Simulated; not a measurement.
**What DFT gives for Ba$_{3}$P$_{2}$O$_{8}$**

```
CELL_PARAMETERS angstrom
2.02355 -5.19281 0.00000
2.02355 -2.20213 -4.70275
5.65110 5.19281 0.00000
ATOMIC_POSITIONS crystal
Ba 0.41600 0.79200 0.62400
Ba 0.58400 0.20800 0.37600
O 0.67400 0.66300 0.01100
O 0.32600 0.33700 0.98900
Ba 0.00000 0.00000 0.00000
O 0.02700 0.25800 0.31200
O 0.02700 0.71500 0.31200
O 0.57000 0.71500 0.31200
O 0.97300 0.74200 0.68800
O 0.43000 0.28500 0.68800
O 0.97300 0.28500 0.68800
P 0.82400 0.58800 0.23600
P 0.17600 0.41200 0.76400
```

Level: PBEsol, no spin polarisation; 420 eV; 6×6×6 Γ-centred mesh; gaussian occupations (width 0.0158 eV); the program, fixed geometry.

**Stress.** The pressure is -1.4 GPa (compression positive), so with the atoms held at these fractions the cell would first shrink; the forces are large, so a full relaxation may end otherwise. The principal stresses -2.9, -0.7, -0.7 GPa differ, so its shape would change too.
**Formation energy.** -2.97 eV an atom against the elements' usual phases (free molecules for gases, crystals otherwise, with no correction for O₂ or N₂), so it is bound against them; other compounds may still compete. Relaxing would lower it.
**Electronic structure.** The gap is 5.22 eV, indirect (the least direct gap found is 5.25 eV). A semilocal functional usually gives too small a gap.
**Forces.** The largest is on P13 (and as large on other atoms): 0.81 eV/Å, components (0.73, 0.29, 0.18). It makes 110° with the line to a nearest neighbour, O11 at 1.56 Å.

Origin: a database entry at a rescaled volume.

It took 36 s on 1 thread of Intel(R) Xeon(R) Platinum 8488C (Sapphire Rapids), on a shared host, peak memory 0.76 GiB, starting from a saved density. The time holds forces, stress, DOS, bands, ELF.
